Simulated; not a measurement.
Input, command and steps of a relaxation.

```yaml
crystal:
  lattice:
    - [4.2514968848, 0.0, 0.0]
    - [-2.1257484424, 3.6819043064, 0.0]
    - [0.0, 0.0, 6.8325639018]
  atoms:
    - { symbol: Cd, position: [0.0, 0.0, 0.4887639525] }
    - { symbol: Cd, position: [0.3333333333, 0.6666666667, 0.0107329178] }
    - { symbol: Se, position: [0.3333333333, 0.6666666667, 0.6268367097] }
    - { symbol: S, position: [0.0, 0.0, 0.1216654201] }
basis:
  ecutwfc: 420
kpoints:
  mp_grid: { grid: [6, 6, 4] }
hamiltonian:
  xc: pbesol
scf:
  occupations: { method: gaussian, width: 0.02 }
output:
  forces: true
  stress: true
  eigenvalues: true
relax:
  adjacent_minimum: "off"
  f_tol: 0.008
  max_steps: 40
  cell: { stress_tol: 0.015, fix: [a, b, gamma] }
```

```bash
dft run input.yaml --threads 1 --pin off --max-ram 2560MiB --backend cpu --events-out ev --progress --plain --runs-dir out
```

Method: DFT PBEsol, scalar-relativistic, plane waves, PAW.

Of 5 frames 4 are shown, positions in Å and forces in eV/Å; the SCF threshold varies from step to step. Steps run on the plane waves of an earlier cell, with a Pulay correction in the pressure. The basis is chosen afresh for the last frame, the zero of the energies, and at times for earlier ones too; energy and pressure step there, also at an unchanged geometry.

```xyz
4
Lattice="4.2515 0.0000 0.0000 -2.1257 3.6819 0.0000 0.0000 0.0000 6.8326" Properties=species:S:1:pos:R:3:forces:R:3 pbc="T T T" step=1 free_energy_over_end_meV_per_atom=0.76 pressure_GPa=-0.72
Cd    0.0000    0.0000    3.3395    0.0000    0.0000    0.1289
Cd    0.0000    2.4546    0.0733    0.0000    0.0000    0.1007
Se    0.0000    2.4546    4.2829    0.0000    0.0000   -0.1228
S     0.0000    0.0000    0.8313    0.0000    0.0000   -0.1067
4
Lattice="4.2515 0.0000 0.0000 -2.1257 3.6819 0.0000 0.0000 0.0000 6.8146" Properties=species:S:1:pos:R:3:forces:R:3 pbc="T T T" step=2 free_energy_over_end_meV_per_atom=0.08 pressure_GPa=-0.59
Cd    0.0000    0.0000    3.3429    0.0000    0.0000    0.0344
Cd    0.0000    2.4546    0.0827    0.0000    0.0000    0.0234
Se    0.0000    2.4546    4.2560    0.0000    0.0000    0.0085
S     0.0000    0.0000    0.8230    0.0000    0.0000   -0.0664
4
Lattice="4.2515 0.0000 0.0000 -2.1257 3.6819 0.0000 0.0000 0.0000 6.8086" Properties=species:S:1:pos:R:3:forces:R:3 pbc="T T T" step=3 free_energy_over_end_meV_per_atom=0.06 pressure_GPa=-0.57
Cd    0.0000    0.0000    3.3433    0.0000    0.0000   -0.0224
Cd    0.0000    2.4546    0.0898    0.0000    0.0000    0.0011
Se    0.0000    2.4546    4.2572    0.0000    0.0000   -0.0398
S     0.0000    0.0000    0.8069    0.0000    0.0000    0.0611
4
Lattice="4.2515 0.0000 0.0000 -2.1257 3.6819 0.0000 0.0000 0.0000 6.8097" Properties=species:S:1:pos:R:3:forces:R:3 pbc="T T T" step=5 free_energy_over_end_meV_per_atom=0.00 pressure_GPa=-0.57
Cd    0.0000    0.0000    3.3425    0.0000    0.0000    0.0028
Cd    0.0000    2.4546    0.0883    0.0000    0.0000   -0.0032
Se    0.0000    2.4546    4.2537    0.0000    0.0000    0.0006
S     0.0000    0.0000    0.8140    0.0000    0.0000   -0.0001
```

The run took 36 s on 1 thread of Arm Neoverse V2 (shared host), peak memory 0.39 GiB.